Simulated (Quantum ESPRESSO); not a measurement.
**TaS2 in Quantum ESPRESSO: the effect of Hubbard term**

Crystal: TaS2.

```
Ta S
1.0
     3.31400    0.00000    0.00000
    -1.65700    2.87001    0.00000
     0.00000    0.00000   12.09700
Ta S
2 4
Cartesian
  0.0000 0.0000 3.0242
  0.0000 0.0000 9.0727
  0.0000 1.9133 1.4662
  1.6570 0.9567 7.5147
  0.0000 1.9133 4.5823
  1.6570 0.9567 10.6308
```

Alike in all runs:

- Program: Quantum ESPRESSO 7.5
- Task: single point
- Functional: LDA
- Potentials or basis: PseudoDojo 0.4.1 SR LDA standard
- Cutoff: 789 eV
- Density cutoff: 3157 eV
- k mesh: 7 × 7 × 2
- Occupations: gaussian, width 0.05 eV
- Spin: collinear spin, antiferromagnetic start
- Starting moments: [1.0, -1.0, 0.0, 0.0, 0.0, 0.0] μB
- Hubbard projectors: atomic
- Double: 1
- Start of the occupations: atomic
- Moments locked: none
- Magnetic state asked for: afm
- Form of the LDA correlation: PW92

```tsv
Hubbard term	pressure (GPa)	largest force (eV/Å)
none	-4.9	0.39
Ta d U = 1 eV	?	?
Ta d U = 2 eV	-6.0	0.47
Ta d U = 3 eV	-6.0	0.58
Ta d U = 4 eV	-6.1	0.55
Ta d U = 5 eV	-5.6	0.49
Ta d U = 6 eV	-5.8	0.53
Ta d U = 8 eV	-5.6	0.54
```

Problem. What does the run with Hubbard term Ta d U = 1 eV give?

Solution. Pressure -5.6 GPa; largest force 0.46 eV/Å.

Worked out: The pressure follows no smooth curve through the other rows. The largest force follows no smooth curve through the other rows.

Wall times with 6 atoms in the input: LDA single point, 71 s; LDA+U single point (7 runs), 74 s to 2.1 min each. They ran on 2 MPI ranks of Arm Neoverse V1. Launch command of the longest: `OMP_NUM_THREADS=1 mpirun -n 2 pw.x -nk 2 -in pw.in > pw.out`. Each time covers all that its run computed. The hosts were shared, so the times are rough.
